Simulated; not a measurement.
# Li2O: the effect of functional

The system is Li2O.

```
O Li
1.0
     0.00000    2.29541    2.29541
     2.29541    0.00000    2.29541
     2.29541    2.29541    0.00000
O Li
1 2
Direct
  0.00000 0.00000 0.00000
  0.25000 0.25000 0.25000
  0.75000 0.75000 0.75000
```

The cell comes from a database or a generator and needn't be the stable form of this composition.

The cell isn't the ideal one: volume scaled by 0.96.

Alike in all runs:

```yaml
Program: an electronic-structure code
Task: single point
Potentials_or_basis: all-electron LAPW, scalar-relativistic
Basis_error_allowed: 0.002 eV/atom
k_mesh: 10 × 10 × 10
Occupations: fermi-dirac, width 0.05 eV
Spin: no spin polarisation
```

```csv
functional,cutoff,gap on the mesh (eV),pressure (GPa)
LDA,260 eV (chosen from the basis error),4.84,-5.2
PBEsol,260 eV (chosen from the basis error),?,?
r2SCAN,261 eV (chosen from the basis error),5.74,-1.0
```

Task: What does the run with functional PBEsol give?

Result: gap on the mesh 4.87 eV; pressure -0.7 GPa.

A k mesh can miss the band edges.

Runs at the PBE level aren't shown here.

Wall times with 3 atoms in the input: PBEsol single point, 1.3 s; LDA single point, 1.3 s; r2SCAN single point, 1.6 s. They ran on 2 threads of Intel Xeon 6975P-C (Granite Rapids). This isn't a like-for-like benchmark. The hosts were shared, and the program was a development build.
